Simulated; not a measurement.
## CoTe2: strain energy, fitted

CoTe2, P-3m1, a = 3.783 Å, c = 5.609 Å. The structure is a Materials Project entry; whether it is the stable form wasn't checked. The program: PBE, PAW, 420 eV, Γ-centred 12×12×8 mesh on 3 atoms, Gaussian smearing 0.10 eV; no spin polarisation. Series: strain along c alone, the other axes held, atoms relaxed; x is the strain in per cent. y is the free energy over the unstrained cell, V0 = 23.171 Å³/atom.

```
x (%) y (meV/atom)
 -6.0         15.34
 -4.0          6.57
 -2.0             ?
  0.0          0.00
  2.0          0.71
  4.0          3.27
  6.0          7.19
```

Problem. Fit y = c2 x² + c3 x³ to the other rows, turn c2 into a modulus, and predict the missing energy.

Solution. Least squares on the rows shown. y = 0.31153 x² − 0.019454 x³. In eV per unit strain² c2 is 3.115; this is C33 with relaxed ions (E = ½ C33 V0 ε²): 2 × 3.115 × 160.2 / (23.171) = 43 GPa. With a term in x⁴ added, the coefficient of x² becomes 0.2956, 5 % less, which shows how far this figure hangs on the form. At x = -2.0 the fit asked for gives 1.40 meV/atom. The run gave 1.72 meV/atom, so the fit is 0.32 meV/atom too low, within the rms miss on the fitted rows (0.32 meV/atom).

Spin polarisation was left out, and a magnetic state may lie lower.

Wall-clock times with 3 atoms in the input, where recorded: PBE single point, 11 s; PBE relaxation (6 runs), 20 to 28 s each. They ran on one thread (processor not recorded). This isn't a like-for-like benchmark. The program was a development build.
